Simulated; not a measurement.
The system is ZrTiN2.

```xyz
4
Lattice="3.1587 0.0000 0.0000 0.0000 3.1587 0.0000 0.0000 0.0000 4.4597" Properties=species:S:1:pos:R:3 pbc="T T T"
Zr    0.0000    0.0000    0.0000
Ti    1.5794    1.5794    2.2298
N     1.5794    1.5794    0.0000
N     0.0000    0.0000    2.2298
```

The cell comes from a database or a generator and needn't be the stable form of this composition.

| Item | Value |
| --- | --- |
| Program | unnamed code |
| Task | relaxation of cell and atoms |
| Functional | LDA |
| Potentials or basis | built-in PAW |
| Cutoff | 420 eV (not typed: the program's choice for these potentials) |
| k mesh | 6 × 6 × 5 |
| Occupations | fermi-dirac, width 0.05 eV |
| Spin | no spin polarisation |
| Hubbard terms | Ti d U = 6 eV, Zr d U = 6 eV |

At the start: volume 11.12 Å³/atom.

Where does the relaxation end?

It ends after 8 steps and the volume is 10.81 Å³/atom (-2.8 %); space group P4/mmm (No. 123, to 0.05 Å).

The path:
| step | energy change (eV) | largest force (eV/Å) | volume (Å³) |
| --- | --- | --- | --- |
| 1 | 0.0000 | 0.0000 | 44.50 |
| 2 | -0.0320 | 0.0000 | 43.00 |
| 3 | -0.0327 | 0.0000 | 43.28 |
| 4 | -0.0327 | 0.0000 | 43.28 |
| 5 | -0.0328 | 0.0000 | 43.28 |
| 6 | -0.0292 | 0.0000 | 43.28 |
| 7 | -0.0293 | 0.0000 | 43.26 |
| 8 | -0.0291 | 0.0000 | 43.26 |

Final structure:
```
CELL_PARAMETERS angstrom
3.13557 0.00000 0.00000
0.00000 3.13557 0.00000
0.00000 0.00000 4.39977
ATOMIC_POSITIONS crystal
Zr 0.00000 0.00000 0.00000
Ti 0.50000 0.50000 0.50000
N 0.50000 0.50000 0.00000
N 0.00000 0.00000 0.50000
```

Caveat: the plane-wave basis is chosen anew once the cell has moved, so the energies of steps on either side of that aren't comparable; the pressure holds a Pulay correction of +0.6 GPa for the finite cutoff; U without spin polarisation on a metal has little footing; the PAW data sets come from PBE, with cores solved anew for the run's functional, which leaves a small shift of forces and pressure.

Run time: the LDA+U cell relaxation behind this (4 atoms in its input) took 11 s of wall time on 2 threads of Arm Neoverse V2, with a peak memory of 0.38 GiB. Command: `dft run input.yaml --threads 2 --pin off --max-ram 5632MiB --backend cpu --events-out ev --progress --plain --runs-dir out`. The host was shared with other jobs. The program was a development build.
